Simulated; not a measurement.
Runs of the program on P. The structure is trigonal, space group R-3m (No. 166). Conventional cell: a = 3.451 Å, b = 3.451 Å, c = 9.389 Å, α = 90.00°, β = 90.00°, γ = 120.00°. Around P (site symmetry 3m) lie 3 P at 2.29 Å. This isn't the form of P at room conditions, which is orthorhombic.

```tsv
task	level	potentials or basis	spin	fixed moment (μB)	cell	k mesh	cutoff (eV)	smearing	optics k mesh	broadening	crystal symmetry	basis error allowed	other keys	mesh quality	gap on the mesh (eV)	pressure (GPa)	moment (μB)	largest force (eV/Å)
optical spectrum	PBEsol	all-electron LAPW, scalar-relativistic	collinear, random start	-	as given	9 × 9 × 9	220	methfessel-paxton 0.01 eV	13 × 13 × 13	0.15 eV	-	0.001 eV/atom	-	not flagged	none	-	0.00	-
band structure	PBE exchange only	all-electron PAW datasets made for the crystal	collinear, antiferromagnetic start, total moment locked	0.0	as given	9 × 9 × 9	240	tetrahedron	-	-	detect False	-	crystal.symmetry = detect False	not flagged	-	-	-	0.22
relaxation of the atoms	LDA	all-electron PAW datasets made for the crystal	off	-	atoms relaxed from: cell strained at random at fixed volume	7 × 7 × 7	-	cold 0.1 eV	-	-	-	-	-	not flagged	-	-4.0	-	0.02
band structure	PBE+D3(BJ)+ATM	all-electron LAPW, non-relativistic	off	-	volume scaled by 0.96	9 × 9 × 9	205	fermi-dirac 0.025 eV	-	-	-	0.002 eV/atom	-	not flagged	-	(b)	-	0.45
single point	LDA	all-electron PAW datasets made for the crystal	collinear, antiferromagnetic start	-	as given	9 × 9 × 9	240	fermi-dirac 0.01 eV	-	-	-	-	-	not flagged	none	-2.9	0.00	0.16
single point	PBE	all-electron LAPW, scalar-relativistic	off	-	as given	5 × 5 × 5	186	fermi-dirac 0.03 eV	-	-	-	0.003 eV/atom	-	coarse	none	2.2	-	(a)
single point	PBE	all-electron LAPW, scalar-relativistic	off	-	as given	6 × 6 × 6	186	fermi-dirac 0.02 eV	-	-	-	0.003 eV/atom	-	coarse	none	1.6	-	0.01
relaxation of the atoms	r2SCAN	all-electron LAPW, scalar-relativistic	collinear, ferromagnetic start	1.0	atoms relaxed from: atoms moved at random	7 × 7 × 7	400	gaussian 0.1 eV	-	-	-	0.0005 eV/atom	basis.ecutwfc = 400	not flagged	-	-2.6	-	-
```

Task: Estimate the missing entries.

Result: (a) 0.09; (b) 1.3.

Caveats: some runs use coarse meshes; the starting moments weren't kept (some runs); the total moment is fixed, so each spin has its own Fermi level (some runs); local fields are left out (some runs); spectra need much finer meshes, so this one isn't converged (some runs); independent-particle spectra lack excitons (some runs); the intraband (Drude) part of a metal's response may be missing (some runs); with tetrahedron occupations forces and stress needn't match the slope of the energy (some runs).

A gap of «none» marks a metal or a gap under the smearing width.

The runs don't all hold the same shells in valence.

Run times: 8 timed runs behind this (inputs of 2 atoms) needed 0.54 s to 4.5 min of wall time each (median 9.9 s), on one thread of AMD EPYC 9R45 (Zen 5) or Intel Xeon Platinum 8259CL (Skylake/Cascade Lake). For example: PBE single point (2 runs), 0.54 to 3.2 s each; LDA single point, 5.4 s; LDA relaxation, 14 s; r2SCAN relaxation, 4.5 min. Launch command: `dft run input.yaml --threads 1 --pin off --max-ram 2560MiB --backend cpu --events-out ev --progress --plain --runs-dir out`. The times give a sense of scale, and aren't a controlled comparison. The hosts were shared, so the times are rough. The program was a development build.
